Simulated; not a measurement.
# NiO, rocksalt type, relaxed

Wanted: the geometry at rest of NiO, rocksalt type (a structure type of another compound, with these elements put in), relaxing cell and atoms, and its electronic structure there.

Method: DFT, r2SCAN, with U_eff = 5.15 eV on Ni d, collinear spin, plane waves, PAW.

**What was measured.**

From “Structural, optical and electronic properties of Ni1−xCoxO in the complete composition range”, 2020, pmc:9058517, for a ceramic of NiO at 300 K: lattice constant a 4.1801 ± 0.0003 Å.

How close the calculation comes is told below.

**1. The system as given**

It takes space group Fm-3m (No. 225, cubic). The conventional cell has a = 4.231 Å, b = 4.231 Å, c = 4.231 Å, α = 90.00°, β = 90.00°, γ = 90.00°. Ni (site symmetry m-3m) is surrounded by 6 O at 2.12 Å. O (site symmetry m-3m) is surrounded by 6 Ni at 2.12 Å.

Coordinates:

```
Ni O
1.0
     4.23093    2.11547    2.11547
     2.11547    4.23093    2.11547
     2.11547    2.11547    4.23093
Ni O
2 2
Direct
  0.00000 0.00000 0.00000
  0.50000 0.50000 0.50000
  0.25000 0.25000 0.25000
  0.75000 0.75000 0.75000
```

It starts from an earlier solution of the starting cell (checkpoint.read).

**2. Relaxing**

File input.yaml:

```yaml
crystal:
  lattice:
    - [4.23093468, 2.11546734, 2.11546734]
    - [2.11546734, 4.23093468, 2.11546734]
    - [2.11546734, 2.11546734, 4.23093468]
  atoms:
    - { symbol: Ni, position: [0.0, 0.0, 0.0], spin: 2.0 }
    - { symbol: Ni, position: [0.5, 0.5, 0.5], spin: -2.0 }
    - { symbol: O, position: [0.25, 0.25, 0.25] }
    - { symbol: O, position: [0.75, 0.75, 0.75] }
kpoints:
  mp_grid: { grid: [7, 7, 7], shift: [0, 0, 0] }
magnetization:
  spin_polarized: true
scf:
  occupations: { method: gaussian, width: 0.0467 }
  lower_state_search: "off"
hamiltonian:
  pseudopotentials: { kind: paw }
  xc: r2scan
  hubbard:
    projectors: all-electron-ortho-atomic
    sites: [{ species: Ni, l: d, u_eff: 5.15 }]
basis:
  ecutwfc: 500
  fft_grid_basis: typed
relax:
  max_steps: 80
  cell: { p_target: 0.0 }
output:
  forces: true
  stress: true
  eigenvalues: true
  bader: true
  populations: true
  elf: true
  write_potential: true
  volumetric_format: npy
  dos:
    e_range: [-12, 8]
    de: 0.05
    projected: { site_lists: { Ni: [Ni], O: [O] } }
  write_density: true
checkpoint:
  read: saved_state
```

Launch:

```sh
$ dft run input.yaml --threads 2 --pin off --max-ram 4096MiB --backend cpu --events-out ev --progress --plain --runs-dir out
```

Standard output:

```text
Warning: RAYON_NUM_THREADS=2 ignored (pool sized by the plan → 2); use --threads N
Ni: projections on atomic orbitals take those of the free atom [Ne] 3s2 3p6 3d8 4s2, of charge +0.00 (hamiltonian.pseudopotentials.projection_atoms); the dataset's partial waves leave at most 1.6e-6 of an orbital's norm unspanned inside its sphere
O: projections on atomic orbitals take those of the free atom [He] 2s2 2p4, of charge +0.00 (hamiltonian.pseudopotentials.projection_atoms); the dataset's partial waves leave at most 1.9e-8 of an orbital's norm unspanned inside its sphere
Engine: dft, aarch64-unknown-linux-gnu
Pseudopotentials: kind: paw
Pseudopotential: Ni, paw, valence charge 18, recommended cutoff 500 eV (meta_gga), Ni.paw
Pseudopotential: O, paw, valence charge 6, recommended cutoff 500 eV (meta_gga), O.paw
Functional definition: r2SCAN
  parameter k0 = 0.174
  parameter k1 = 0.065
  parameter a1 = 4.9479
  exchange = r2scan_x(k0 = k0, k1 = k1, a1 = a1)
  correlation = r2scan_c
Crystal: 4 atoms, lattice volume = 37.869 Å³
Basis set: ecut = 500 eV, 1007 PW (Γ), exchange–correlation on 160×160×160 points (64 copies of the dense FFT grid, shifted against one another)
Bands: 32, of which v1, the nominal top of the filled ones, is band 24 counted from 1 (23 counted from 0)
Symmetry: 12 space group operations
Space group: R-3m (ITA 166), of the structure as read, at distance tolerance 3.4e-5 Å
Magnetic group: BNS 166.102 (UNI 1332), of the structure as read, at distance tolerance 3.4e-5 Å
k-points: 44 of 343
Non-local potential: Ni, projectors of the file, l = 0: 3, l = 1: 2, l = 2: 3, l = 3: 1
Non-local potential: O, projectors of the file, l = 0: 2, l = 1: 2, l = 2: 1
PAW form: soft (Blöchl's): semilocal exchange-correlation on the pseudo side does not see the compensation charge
PAW frozen core: Ni, regenerated for the run's functional (the file was generated under x = pbe(κ = 0.804, μ = 0.2195149727645171), c = pbe(β = 0.06672455060314922))
PAW frozen core: O, regenerated for the run's functional (the file was generated under x = pbe(κ = 0.804, μ = 0.2195149727645171), c = pbe(β = 0.06672455060314922))
PAW one-centre angular grid: Ni, 590 points (default); XC on 160 Gauss nodes
PAW one-centre angular grid: O, 302 points (default); XC on 160 Gauss nodes
Initial density: read from a saved state, or passed on in memory by an earlier SCF of this step, an earlier step, the calling program or the single point that the run made first
Starting moments: Σ|m| = 4 μB on 2 of 4 sites; this step starts from the density that it was given
Initial wavefunctions: pseudopotential atomic-orbital guess
Functional: x = r2scan, c = r2scan; τ floored in thin density (d = 2e-4 eV/Å³)
the translation (0.5, 0.5, 0.5) carries every atom to within crystal.symmetry.tolerance of an atom of its element with the starting moment reversed, but both spin channels are solved: the run starts from a saved state that isn't shown to keep it, or this solve from the single point that its walk made first
iter 1 solved again at ethr=1.06e-4 eV; its pass at ethr=3.10e-3 eV (dr2=5.08e-2 eV) is discarded
SCF iter   1: F=-12825.627687 eV  HF=-12823.302913 eV  |F-HF|=2.32e0  |Δ(HF+E_count)|=         —  Δρ=3.87e-2 (↑3.87e-2 ↓3.87e-2)  dr2=5.09e-2  dr2_τ=1.13e-2  dr2_m=3.22e-1  M=0.000 μB ∫|m|=3.708 μB  β_m=0.30  ethr=1.06e-4  ⟨swp⟩=2.2  Hψ=16086  notcnv=0
preconditioner: auto → none  [insulator: Δε(μ)=3.335 eV  Ē_g=15.622 eV  σ=0.047 eV  W_gap=1.00  n_scr=16 (ndim 8)  ℏωp=34.1 eV  f_vac=0.017  D(μ)=0.00/eV (n_scr^D=0)  ε∞_Penn≈5.8]
SCF iter   2: F=-12825.681293 eV  HF=-12824.594958 eV  |F-HF|=1.09e0  |Δ(HF+E_count)|=    1.29e0  Δρ=2.74e-2 (↑2.74e-2 ↓2.74e-2)  dr2=2.44e-2  dr2_τ=1.42e0  dr2_m=1.63e-1  M=0.000 μB ∫|m|=3.721 μB  β_m=1.00  ethr=1.06e-4  ⟨swp⟩=3.1  Hψ=6718  notcnv=0  κ⁻¹=1.0e0(r=1)
SCF iter   3: F=-12825.716451 eV  HF=-12825.640436 eV  |F-HF|=7.60e-2  |Δ(HF+E_count)|=    1.05e0  Δρ=7.42e-3 (↑7.42e-3 ↓7.42e-3)  dr2=4.63e-3  dr2_τ=2.97e-3  dr2_m=3.69e-4  M=0.000 μB ∫|m|=3.728 μB  β_m=1.00  ethr=5.08e-5  ⟨swp⟩=3.1  Hψ=6666  notcnv=0  κ⁻¹=4.0e-1(r=2)
SCF iter   4: F=-12825.718023 eV  HF=-12825.717959 eV  |F-HF|=6.37e-5  |Δ(HF+E_count)|=   7.75e-2  Δρ=5.58e-4 (↑5.58e-4 ↓5.57e-4)  dr2=1.71e-4  dr2_τ=9.97e-6  dr2_m=6.05e-6  M=0.000 μB ∫|m|=3.729 μB  β_m=1.00  ethr=9.64e-6  ⟨swp⟩=2.0  Hψ=6035  notcnv=0  κ⁻¹=6.6e-3(r=3)
SCF iter   5: F=-12825.718161 eV  HF=-12825.718117 eV  |F-HF|=4.49e-5  |Δ(HF+E_count)|=   1.57e-4  Δρ=2.72e-4 (↑2.72e-4 ↓2.72e-4)  dr2=4.01e-5  dr2_τ=2.76e-6  dr2_m=4.08e-6  M=0.000 μB ∫|m|=3.730 μB  β_m=0.30  ethr=3.55e-7  ⟨swp⟩=2.0  Hψ=4771  notcnv=0
Mixer restart at iter 5: flushing history
spin-set hold released at iteration 5 (site moments contracting): the magnetisation degrees of freedom join the quasi-Newton model from the next iteration; the mixer history was flushed
SCF iter   6: F=-12825.718170 eV  HF=-12825.718142 eV  |F-HF|=2.85e-5  |Δ(HF+E_count)|=   2.54e-5  Δρ=1.72e-4 (↑1.72e-4 ↓1.72e-4)  dr2=8.39e-6  dr2_τ=8.15e-7  dr2_m=1.69e-6  M=0.000 μB ∫|m|=3.730 μB  β_m=0.30  ethr=8.35e-8  ⟨swp⟩=2.3  Hψ=4827  notcnv=0  κ⁻¹=1.0e0(r=1)
SCF iter   7: F=-12825.718172 eV  HF=-12825.718160 eV  |F-HF|=1.15e-5  |Δ(HF+E_count)|=   1.86e-5  Δρ=1.09e-4 (↑1.09e-4 ↓1.09e-4)  dr2=3.48e-6  dr2_τ=2.95e-7  dr2_m=9.05e-7  M=0.000 μB ∫|m|=3.730 μB  β_m=0.30  ethr=1.75e-8  ⟨swp⟩=2.3  Hψ=4919  notcnv=0  κ⁻¹=7.5e-2(r=2)
iter 8 did not close the SCF: its close was put off for a magnetic moment that had not settled (scf_convergence_deferred on its scf_iter line)
SCF iter   8: F=-12825.718173 eV  HF=-12825.718173 eV  |F-HF|=9.85e-8  |Δ(HF+E_count)|=   1.25e-5  Δρ=1.65e-5 (↑1.65e-5 ↓1.65e-5)  dr2=2.00e-8  dr2_τ=2.13e-9  dr2_m=7.57e-8  M=0.000 μB ∫|m|=3.730 μB  β_m=0.30  ethr=2.08e-10  ⟨swp⟩=8.3  Hψ=21732  notcnv=0  κ⁻¹=1.3e-3(r=3)
SCF iter   9: F=-12825.718173 eV  HF=-12825.718173 eV  |F-HF|=3.40e-8  |Δ(HF+E_count)|=   9.13e-8  Δρ=1.07e-5 (↑1.07e-5 ↓1.07e-5)  dr2=1.16e-8  dr2_τ=8.60e-10  dr2_m=3.07e-8  M=0.000 μB ∫|m|=3.730 μB  ethr=4.17e-11  ⟨swp⟩=5.8  Hψ=16810  notcnv=0
SCF 1 converged in 9 iterations: F = -12825.718173 eV  dr2 = 1.16e-8
relax step   1: F+E_penalty+E_count = -12825.71817306 eV  Δ(F+E_penalty+E_count) = +0.000e0 eV  max|allowed force component| = 9.957e-9 eV/Å  Δτ_max = 0.0000 Å  P = -3.761 GPa  Ω = 37.869 Å³  (9 SCF iters, dr2 threshold 1.00e-7 eV, accepted)
Crystal: 4 atoms, lattice volume = 37.473 Å³
Basis set: ecut = 500 eV, 1001 PW (Γ), exchange–correlation on 160×160×160 points (64 copies of the dense FFT grid, shifted against one another)
Initial density: handed on by an earlier stage of this run
Initial wavefunctions: those handed on with the density
the translation (0.5, 0.5, 0.5) carries every atom to within crystal.symmetry.tolerance of an atom of its element with the starting moment reversed, but both spin channels are solved: the run starts from a saved state that isn't shown to keep it, or this solve from the single point that its walk made first
iter 1 solved again at ethr=1.62e-6 eV; its pass at ethr=3.10e-3 eV (dr2=7.80e-4 eV) is discarded
SCF iter   1: F=-12825.725084 eV  HF=-12825.722455 eV  |F-HF|=2.63e-3  |Δ(HF+E_count)|=         —  Δρ=8.76e-4 (↑8.76e-4 ↓8.76e-4)  dr2=7.30e-4  dr2_τ=7.61e-4  dr2_m=6.33e-5  M=0.000 μB ∫|m|=3.722 μB  β_m=0.30  ethr=1.62e-6  ⟨swp⟩=2.2  Hψ=13378  notcnv=0
preconditioner: auto → none  [insulator: Δε(μ)=3.573 eV  Ē_g=15.751 eV  σ=0.047 eV  W_gap=1.00  n_scr=16 (ndim 8)  ℏωp=34.3 eV  f_vac=0.000  D(μ)=0.00/eV (n_scr^D=0)  ε∞_Penn≈5.7]
SCF iter   2: F=-12825.725528 eV  HF=-12825.725507 eV  |F-HF|=2.09e-5  |Δ(HF+E_count)|=   3.05e-3  Δρ=6.09e-4 (↑6.09e-4 ↓6.09e-4)  dr2=2.39e-4  dr2_τ=1.10e-5  dr2_m=3.08e-5  M=0.000 μB ∫|m|=3.725 μB  β_m=0.30  ethr=1.52e-6  ⟨swp⟩=2.0  Hψ=5280  notcnv=0  κ⁻¹=1.0e0(r=1)
SCF iter   3: F=-12825.725613 eV  HF=-12825.725542 eV  |F-HF|=7.13e-5  |Δ(HF+E_count)|=   3.46e-5  Δρ=3.47e-4 (↑3.47e-4 ↓3.47e-4)  dr2=4.77e-5  dr2_τ=3.14e-6  dr2_m=1.67e-5  M=0.000 μB ∫|m|=3.725 μB  β_m=0.30  ethr=4.98e-7  ⟨swp⟩=2.1  Hψ=3210  notcnv=0  κ⁻¹=6.9e-2(r=2)
SCF iter   4: F=-12825.725623 eV  HF=-12825.725598 eV  |F-HF|=2.48e-5  |Δ(HF+E_count)|=   5.64e-5  Δρ=1.91e-4 (↑1.91e-4 ↓1.91e-4)  dr2=8.81e-6  dr2_τ=6.14e-7  dr2_m=5.30e-6  M=0.000 μB ∫|m|=3.725 μB  β_m=0.30  ethr=9.94e-8  ⟨swp⟩=2.0  Hψ=4820  notcnv=0  κ⁻¹=6.9e-3(r=3)
SCF iter   5: F=-12825.725625 eV  HF=-12825.725620 eV  |F-HF|=4.92e-6  |Δ(HF+E_count)|=   2.21e-5  Δρ=8.50e-5 (↑8.50e-5 ↓8.50e-5)  dr2=1.41e-6  dr2_τ=8.65e-8  dr2_m=1.09e-6  M=0.000 μB ∫|m|=3.725 μB  β_m=0.30  ethr=1.84e-8  ⟨swp⟩=2.1  Hψ=4504  notcnv=0  κ⁻¹=1.2e-3(r=4)
SCF iter   6: F=-12825.725626 eV  HF=-12825.725626 eV  |F-HF|=1.24e-7  |Δ(HF+E_count)|=   5.43e-6  Δρ=2.02e-5 (↑2.02e-5 ↓2.02e-5)  dr2=7.21e-8  dr2_τ=2.25e-9  dr2_m=1.10e-7  M=0.000 μB ∫|m|=3.725 μB  ethr=8.33e-10  ⟨swp⟩=11.8  Hψ=23505  notcnv=0
SCF 2 converged in 6 iterations: F = -12825.725626 eV  dr2 = 7.21e-8
  Residual-converged pass: ⟨swp⟩=1.0  Hψ=3169  notcnv=0  max |occ|·‖R‖ = 7.0e-9 eV (tolerance 1.0e-8 eV)  dr2=7.21e-8  dr2_τ=2.25e-9  dr2_m=1.10e-7  dr2_onsite=3.33e-7  max |Δocc| = 0.0e0
relax step   2: F+E_penalty+E_count = -12825.72562567 eV  Δ(F+E_penalty+E_count) = -7.453e-3 eV  max|allowed force component| = 2.297e-8 eV/Å  Δτ_max = 0.0000 Å  P = -1.713 GPa  Ω = 37.473 Å³  energy of the carried Pulay correction = +6.384e-4 eV  (6 SCF iters, dr2 threshold 4.00e-7 eV, accepted)
Crystal: 4 atoms, lattice volume = 37.148 Å³
Basis set: ecut = 500 eV, 923 PW (Γ), exchange–correlation on 160×160×160 points (64 copies of the dense FFT grid, shifted against one another)
the translation (0.5, 0.5, 0.5) carries every atom to within crystal.symmetry.tolerance of an atom of its element with the starting moment reversed, but both spin channels are solved: the run starts from a saved state that isn't shown to keep it, or this solve from the single point that its walk made first
iter 1 solved again at ethr=1.05e-6 eV; its pass at ethr=3.10e-3 eV (dr2=5.06e-4 eV) is discarded
SCF iter   1: F=-12825.727473 eV  HF=-12825.725667 eV  |F-HF|=1.81e-3  |Δ(HF+E_count)|=         —  Δρ=7.17e-4 (↑7.17e-4 ↓7.16e-4)  dr2=4.80e-4  dr2_τ=5.21e-4  dr2_m=4.31e-5  M=0.000 μB ∫|m|=3.719 μB  β_m=0.30  ethr=1.05e-6  ⟨swp⟩=2.2  Hψ=13348  notcnv=0
preconditioner: auto → none  [insulator: Δε(μ)=3.640 eV  Ē_g=15.823 eV  σ=0.047 eV  W_gap=1.00  n_scr=16 (ndim 8)  ℏωp=34.5 eV  f_vac=0.000  D(μ)=0.00/eV (n_scr^D=0)  ε∞_Penn≈5.7]
SCF iter   2: F=-12825.727773 eV  HF=-12825.727759 eV  |F-HF|=1.49e-5  |Δ(HF+E_count)|=   2.09e-3  Δρ=5.01e-4 (↑5.01e-4 ↓5.01e-4)  dr2=1.61e-4  dr2_τ=7.37e-6  dr2_m=2.12e-5  M=0.000 μB ∫|m|=3.721 μB  β_m=0.30  ethr=1.00e-6  ⟨swp⟩=2.0  Hψ=5244  notcnv=0  κ⁻¹=1.0e0(r=1)
SCF iter   3: F=-12825.727836 eV  HF=-12825.727787 eV  |F-HF|=4.91e-5  |Δ(HF+E_count)|=   2.80e-5  Δρ=2.86e-4 (↑2.86e-4 ↓2.86e-4)  dr2=3.15e-5  dr2_τ=2.12e-6  dr2_m=1.16e-5  M=0.000 μB ∫|m|=3.721 μB  β_m=0.30  ethr=3.36e-7  ⟨swp⟩=2.1  Hψ=3244  notcnv=0  κ⁻¹=7.0e-2(r=2)
SCF iter   4: F=-12825.727842 eV  HF=-12825.727825 eV  |F-HF|=1.73e-5  |Δ(HF+E_count)|=   3.86e-5  Δρ=1.59e-4 (↑1.59e-4 ↓1.59e-4)  dr2=5.93e-6  dr2_τ=4.17e-7  dr2_m=3.77e-6  M=0.000 μB ∫|m|=3.721 μB  β_m=0.30  ethr=6.57e-8  ⟨swp⟩=2.0  Hψ=4856  notcnv=0  κ⁻¹=6.8e-3(r=3)
SCF iter   5: F=-12825.727844 eV  HF=-12825.727841 eV  |F-HF|=3.43e-6  |Δ(HF+E_count)|=   1.54e-5  Δρ=7.11e-5 (↑7.11e-5 ↓7.11e-5)  dr2=9.43e-7  dr2_τ=5.85e-8  dr2_m=7.98e-7  M=0.000 μB ∫|m|=3.722 μB  β_m=0.30  ethr=1.24e-8  ⟨swp⟩=2.1  Hψ=4652  notcnv=0  κ⁻¹=1.2e-3(r=4)
SCF iter   6: F=-12825.727844 eV  HF=-12825.727844 eV  |F-HF|=8.39e-8  |Δ(HF+E_count)|=   3.78e-6  Δρ=1.66e-5 (↑1.66e-5 ↓1.66e-5)  dr2=3.94e-8  dr2_τ=1.68e-9  dr2_m=8.12e-8  M=0.000 μB ∫|m|=3.722 μB  ethr=8.33e-10  ⟨swp⟩=11.2  Hψ=22132  notcnv=0
```

(Continued in part 2 of 2.)

The run behind this (4 atoms in its input) took 66 s (wall time) on 2 threads of Arm Neoverse V1, with a peak memory of 0.78 GiB. The host was shared, and the program was a development build.
